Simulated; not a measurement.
Runs of the program on CSO. The structure is trigonal, space group R3m (No. 160). The conventional cell has a = 6.588 Å, b = 6.588 Å, c = 6.071 Å, α = 90.00°, β = 90.00°, γ = 120.00°. S (site symmetry 3m) is surrounded by 1 C at 1.56 Å. Around O (site symmetry 3m) lie 1 C at 1.18 Å. C (site symmetry 3m) is surrounded by 1 O at 1.18 Å. The cell comes from a database or a generator and needn't be the stable form of this composition.

| task | level | potentials or basis | spin | cell | k mesh | cutoff (eV) | smearing | other keys | gap on the mesh (eV) | pressure (GPa) | largest force (eV/Å) |
| --- | --- | --- | --- | --- | --- | --- | --- | --- | --- | --- | --- |
| relaxation of the atoms | PBE+D3(BJ) | PseudoDojo stringent (PBE files) | off | atoms relaxed from: atoms moved at random, drawn with an rms of 0.15 Å | 5 × 5 × 5 | 1252 | cold 0.05 eV | - | 4.95 | -0.5 | - |
| single point | PBE | built-in PAW | off | atoms moved at random, drawn with an rms of 0.05 Å | 7 × 7 × 7 | 420 | fermi-dirac 0.05 eV | - | 4.68 | -1.3 | 1.34 |
| single point | HF | JTH PAW | off | as given | 4 × 4 × 4 | 1380 | methfessel-paxton 0.01 eV | kpoints.mp_grid.shift = [0.5, 0.5, 0.5]; … | 13.17 | -4.3 | 5.10 |
| single point | PBE0+D3(BJ) | SPMS NC | off | volume scaled by 1.04 | 4 × 4 × 4 | 1034 | fixed | - | 6.94 | -4.8 | (a) |
| single point | PBE | built-in PAW | off | as given | 7 × 7 × 7 | 420 | fermi-dirac 0.05 eV | - | 4.92 | (b) | 0.96 |
| single point | HISS | built-in PAW | off | atoms moved at random, drawn with an rms of 0.1 Å | 4 × 4 × 4 | 420 | fixed | - | 5.75 | -13.9 | 11.03 |
| electrostatic potential | r2SCAN+D3(BJ)-ATM | built-in PAW | SOC, no magnetisation | as given | 7 × 7 × 7 | 500 | methfessel-paxton 0.1 eV | hamiltonian.pseudopotentials = kind paw_fr; … | 5.37 | -2.0 | 1.59 |

Question: Fill in the values left out.

Answer: (a) 3.65; (b) 0.1.

Caveats: odd divisions of the mesh miss points on the zone boundary, where band edges often lie, so the gap on the mesh can be too wide (some runs); the thresholds are loose for stress (some runs); forces of over 1 eV/Å show positions far from the minimum, so gaps and moduli don't describe the material at rest (some runs); the PAW data sets come from PBE, with cores solved anew for the run's functional, which leaves a small shift of forces and pressure (some runs); the potentials were made for another functional, which shifts forces and pressure (some runs).

A k mesh can miss the band edges.

Cost: 7 timed runs behind this (inputs of 3 atoms) took 4.5 s to 3.5 min of wall time each (median 55 s), on 1 to 2 threads of various AMD EPYC and Intel Xeon processors. For example: PBE single point (2 runs), 4.5 to 10 s each on one thread; PBE0+D3(BJ) single point, 55 s on 2 threads; PBE+D3(BJ) relaxation, 62 s on 2 threads; HISS single point, 66 s on 2 threads; HF single point, 3.5 min on 2 threads. Launch command of the longest: `dft run input.yaml --threads 2 --pin off --max-ram 5120MiB --backend cpu --events-out ev --progress --plain --runs-dir out`. Each time covers all that its run computed. The hosts were shared, and the program was a development build.
